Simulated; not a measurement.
Computed with DFT PBE, scalar-relativistic, plane waves, PAW. All cells share a 420 eV cutoff and Γ-centred k meshes spaced at most 0.3 Å⁻¹ (0.19 for metals, 2π included).

These are static lattice energies at zero pressure. Larger cells and other orderings weren't all tried, so the list isn't exhaustive. For metals, differences of a few meV/atom aren't resolved. Spin–orbit coupling is left out. No run is spin-polarised.

(1) Which is lower for MgTe, the nickel arsenide (Mg on Ni sites) or the wurtzite structure, and by how much?

(2) Which is lower for MgTe, the rock salt or the wurtzite structure, and by how much?

(3) Which is lower for MgTe, the caesium chloride or the zinc blende structure, and by how much?

## Answers

(1) The wurtzite structure, by 50 meV/atom. It takes 34.5 Å³/atom against 26.7.

(2) The wurtzite structure, by 65 meV/atom. It takes 34.5 Å³/atom against 26.7.

(3) The zinc blende structure, by 538 meV/atom. It takes 34.5 Å³/atom against 25.7.

Cost: 16 of the runs behind this (PBE cell relaxation; inputs of 2 to 4 atoms) took 5.5 s to 2.4 min of wall time each (median 18 s), on 1 to 4 threads of various Arm Neoverse and Intel Xeon processors (where recorded). Some hosts were shared, so the times are rough. The program was a development build.
